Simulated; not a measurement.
**Calculated gradients around a point defect for Si with Sc replacing Si**

Defect: Sc replacing Si, cell charge -1, 54 atoms; a supercell of Si (diamond type, Fd-3m) built from a COD entry, with the ions relaxed around the defect (PBE).

Space group F-43m (No. 216); a = 16.2814 Å.

```
site  Wyckoff  site symmetry       x       y       z
  Sc       4d           -43m  0.2500  0.7500  0.2500
 Si2      48h            ..m  0.4177  0.7502  0.4177
 Si5      16e            .3m  0.5836  0.5836  0.4164
 Si9      16e            .3m  0.9168  0.4168  0.5832
Si15      24g           2.mm  0.7500  0.4169  0.7500
Si28      16e            .3m  0.1594  0.8406  0.1594
Si30      24f           2.mm  0.5000  0.8325  0.5000
Si32      48h            ..m  0.4996  0.6667  0.3333
Si41       4b           -43m  0.5000  0.5000  0.5000
Si45      16e            .3m  0.8333  0.3333  0.6667
```

One atom of each set is listed; the run and its k-mesh use a cell of 54 atoms with edges of 11.51, 11.51, 11.51 Å.

Method: Kohn–Sham DFT, PBE, plane waves and PAW, scalar-relativistic, 420 eV cutoff, Γ-centred 2×2×2 k-points, Fermi–Dirac smearing 0.01 eV, cell charge -1.

Conventions: |V_zz| ≥ |V_yy| ≥ |V_xx|, η = (V_xx − V_yy)/V_zz, C_Q = eQV_zz/h.

Moments used: Q(45Sc) = -220.0 mb. A dash for C_Q marks nuclei without such a moment.

**Question.** List the sites by distance from the defect with their parameters.

**Answer.** The run is not spin-polarised.

| site | atoms alike | distance (Å) | V_zz (10²¹ V/m²) | η | C_Q (MHz) |
| --- | --- | --- | --- | --- | --- |
| Sc | 1 | 0.00 | 0.00 | – | 0 |
| Si28 | 4 | 2.56 | -4.81 | 0.00 | – |
| Si2 | 12 | 3.86 | 0.46 | 0.16 | – |
| Si32 | 12 | 4.49 | 0.13 | 0.47 | – |
| Si15 | 6 | 5.42 | -0.089 | 0.90 | – |
| Si30 | 6 | 5.91 | 0.64 | 0.19 | – |
| Si9 | 4 | 6.65 | 0.078 | 0.00 | – |
| Si5 | 4 | 6.65 | 0.17 | 0.00 | – |
| Si41 | 1 | 7.05 | 0.00 | – | – |
| Si45 | 4 | 7.05 | -0.11 | 0.00 | – |

In the pure host every site is cubic and has no gradient, so all of these come from the defect and its images.

The impurity has 4 Si at 2.56 Å.

The defect repeats with the cell of 54 atoms, so it feels its images. Si30, Si9, Si5, Si41 and Si45 lie about as near to a second image as to the first, so V_zz and η there (zeros too) aren't those beside a lone defect. The relaxation keeps the site symmetry -43m of the start, so the impurity can't leave its site; a start off the site could end lower. A uniform background compensates the cell's charge. With a gap of 0.5 eV on this mesh, small gradients can still move by 0.1 × 10²¹ V/m² or more as the k-mesh gets denser. Where η is near 1 the sign of V_zz means little.

Run time: the run behind this (54 atoms in its input) needed 3.3 min (wall time) on one thread of Arm Neoverse V1, with a peak memory of 1.8 GiB. Command: `dft run input.yaml --threads 1 --pin off --max-ram 3072MiB --backend cpu --events-out ev --progress --plain --runs-dir out`. The machine was shared with other jobs. The program was a development build.
